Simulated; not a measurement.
# EuAgBi (P6_3/mmc): the equilibrium volume

At what volume is EuAgBi (P6_3/mmc) free of pressure?

Program: an electronic-structure code. Level of theory: DFT r²SCAN, scalar-relativistic, plane waves, PAW. These are calculated values, not measurements.

2 further runs of the same task are left out: 1 that didn't finish, 1 set aside as unsound or not needed. Runs told in other sessions of the task aren't counted.

## Step 1: Starting point

It takes space group P6_3/mmc (No. 194, hexagonal). Conventional cell: a = 4.893 Å, b = 4.893 Å, c = 8.166 Å, α = 90.00°, β = 90.00°, γ = 120.00°. Eu (site symmetry -3m) has 6 Ag at 3.49 Å and 6 Bi at 3.49 Å in its first shell of neighbours. Ag (site symmetry -6m2) has 3 Bi at 2.83 Å and 6 Eu at 3.49 Å in its first shell of neighbours. Around Bi (site symmetry -6m2) lie 3 Ag at 2.83 Å and 6 Eu at 3.49 Å.

Structure file:

```
Eu Ag Bi
1.0
     4.89320    0.00000    0.00000
    -2.44660    4.23764    0.00000
     0.00000    0.00000    8.16604
Eu Ag Bi
2 2 2
Direct
  0.00000 0.00000 0.00000
  0.00000 0.00000 0.50000
  0.33333 0.66667 0.75000
  0.66667 0.33333 0.25000
  0.33333 0.66667 0.25000
  0.66667 0.33333 0.75000
```

Starting moments: Eu 7.00 μB.

## Step 2: At the starting volume (r²SCAN, 6×6×2 mesh)

The input, input.yaml:

```yaml
crystal:
  lattice:
    - [4.89320432, 0.0, 0.0]
    - [-2.44660216, 4.23763925, 0.0]
    - [0.0, 0.0, 8.16603966]
  atoms:
    - { symbol: Eu, position: [0.0, 0.0, 0.0], spin: 7.0 }
    - { symbol: Eu, position: [0.0, 0.0, 0.5], spin: 7.0 }
    - { symbol: Ag, position: [0.3333333333, 0.6666666667, 0.75] }
    - { symbol: Ag, position: [0.6666666667, 0.3333333333, 0.25] }
    - { symbol: Bi, position: [0.3333333333, 0.6666666667, 0.25] }
    - { symbol: Bi, position: [0.6666666667, 0.3333333333, 0.75] }
basis:
  ecutwfc: 500
kpoints:
  mp_grid: { grid: [6, 6, 2] }
hamiltonian:
  xc: r2scan
scf:
  occupations: { method: gaussian, width: 0.1 }
  lower_state_search: "off"
output:
  forces: true
  stress: true
  eigenvalues: true
  populations: true
  hubbard: { sites: [{ species: Eu, l: f }] }
magnetization:
  spin_polarized: true
```

The run is started by

```bash
$ dft run input.yaml --threads 8 --pin off --max-ram 14336MiB --backend cpu --events-out ev --progress --plain --runs-dir out
```

After this run come: Full relaxation.

**Question.** What will these runs give? Wanted: volume; pressure; conventional cell; gap on the mesh; spin moments in spheres.

As calculated:

| quantity | value |
| --- | --- |
| volume | 28.628 Å³/atom |
| pressure | 0.01 GPa |
| conventional cell | a = 4.891 Å, b = 4.891 Å, c = 8.289 Å, α = 90.00°, β = 90.00°, γ = 120.00° |
| gap on the mesh | none (metal) |
| spin moments in spheres | Eu 6.94 μB |

In words: From the first run shown, the volume went from 28.22 to 28.63 Å³/atom (+1.4 %) in 2 runs, where the pressure is zero within 0.01 GPa. Spin–orbit coupling is left out, though the cell holds Bi; in elements this heavy it can shift levels and gaps by tenths of an eV. No U acts on the 4f shell, so its levels can lie too near the Fermi level.

Wall times with 6 atoms in the input: r2SCAN single point, 11 s; r2SCAN cell relaxation, 57 s. They ran on 8 threads of AMD EPYC 7B13 (Zen 3). This isn't a like-for-like benchmark. The hosts were shared, and the program was a development build.
